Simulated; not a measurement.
Magnetic states of NiPbF6

```xyz
16
Lattice="5.2100 3.0080 9.3333 -2.6050 1.5040 4.6667 0.0000 -3.0080 4.6667" Properties=species:S:1:pos:R:3 pbc="T T T"
Ni    0.0000    0.0000    0.0000
Pb    0.0000    0.0000    7.0000
F    -0.9899   -1.4228    8.2133
F     1.7271   -0.1459    8.2133
F    -0.7372    1.5687    8.2133
F     0.9899    1.4228    5.7867
F    -1.7271    0.1459    5.7867
F     0.7372   -1.5687    5.7867
Ni    2.6050    1.5040    4.6667
Pb    2.6050    1.5040   11.6667
F     1.6151    0.0812   12.8800
F     4.3321    1.3581   12.8800
F     1.8678    3.0727   12.8800
F     3.5949    2.9268   10.4533
F     0.8779    1.6499   10.4533
F     3.3422   -0.0647   10.4533
```

Method: r2SCAN with U_eff = 2.5 eV on Ni d (all-electron-ortho-atomic projectors), PAW datasets, plane waves to 500 eV, 3×5×5 Γ-centred mesh, fermi-dirac occupations of width 0.050 eV. The atoms are fixed and numbered as listed; spin is collinear, without spin-orbit coupling.

The cycle has several fixed points for this cell. Moments (μB):

```
state   Ni1    Ni9  other atoms together  size of the net moment a cell
    A  1.73  -1.73                  0.00                           0.00
    B  1.73   1.73                  0.35                           4.00
    C  0.00   0.00                  0.00                           0.00
```

Site moments are taken in small spheres that don't touch (radius about 0.4 of the atom's shortest bond), so those of the magnetic atoms read low, and they needn't add up to the net moment. State C was run without spin polarisation.

Which state has the lowest energy at zero smearing, and how far up are the others?

State A (antiparallel, compensated) comes first by a margin too small to trust; B (parallel moments) lies 0.4 meV above it, C (without moments) lies 313 meV above it, all counted an atom of the cell. The two lowest differ by only 2.9 meV for each atom with a column above, which mesh or functional could overturn.

Which states have a gap on the mesh, and what pressure does each exert on this cell?

A: gap 1.82 eV, -1.4 GPa; B: gap 1.73 eV, -1.4 GPa; C: no gap, -1.3 GPa (positive in compression).

How much does the cell gain by forming moments?

313 meV an atom of the cell, or 2503 meV for each Ni atom, against state C, which has none. A run without spin would miss this and give wrong energies and forces. That state isn't the paramagnet, which keeps its moments, so this is no ordering energy, and a U raises it further by its penalty on part-filled orbitals.

The cell is that of a Crystallography Open Database entry, unchanged but doubled along one cell vector so that moments can oppose.

Caveats: only orders that fit this cell and collinear spins were tried, so the true order may need a larger cell or canted moments; atoms and cell are not relaxed, and each state would relax in its own way; the U is a value in common use, not computed for this crystal; the k mesh is coarse, so differences of a few meV are uncertain where a state is a metal; one start a pattern, so a lower state of the same pattern may exist; the nearest magnetic atoms form triangles, which frustrates antiparallel coupling, so the true order may be non-collinear or need another cell; the atoms stand off equilibrium, with forces up to 0.6 eV/Å.
